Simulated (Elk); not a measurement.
The system is SiO2.

```
CELL_PARAMETERS angstrom
4.23317 0.00000 0.00000
0.00000 4.23317 0.00000
0.00000 0.00000 2.69349
ATOMIC_POSITIONS crystal
Si 0.00000 0.00000 0.00000
Si 0.50000 0.50000 0.50000
O 0.80684 0.19316 0.50000
O 0.30684 0.30684 0.00000
O 0.19316 0.80684 0.50000
O 0.69316 0.69316 0.00000
```

The cell comes from a database or a generator and needn't be the stable form of this composition.

Base run:

```yaml
Program: Elk 11.2.3 (patched build)
Functional: PBEsol
Potentials_or_basis: APW+lo
rgkmax: 8
k_mesh: 6 × 6 × 10
Occupations: fermi-dirac, width 0.05 eV
Spin: no spin polarisation
```

Its results: band gap on the k mesh 4.97 eV, direct.

Problem. The run is repeated on the same cell with these changes: functional from PBEsol to TB-mBJ. What comes out?

Solution. Band gap on the k mesh 6.81 eV, direct.

Caveats: this is a model potential without an energy functional, so only levels have meaning (some runs).

Not every run made on this cell is shown here.

Wall times with 6 atoms in the input: PBEsol band structure, 66 s; TB-mBJ band structure, 2.8 min. They ran on 8 threads of Intel Xeon Platinum 8488C (Sapphire Rapids). Launch command: `OMP_NUM_THREADS=8 elk`. Each time covers all that its run computed. The hosts were shared with other jobs, which can slow a run.
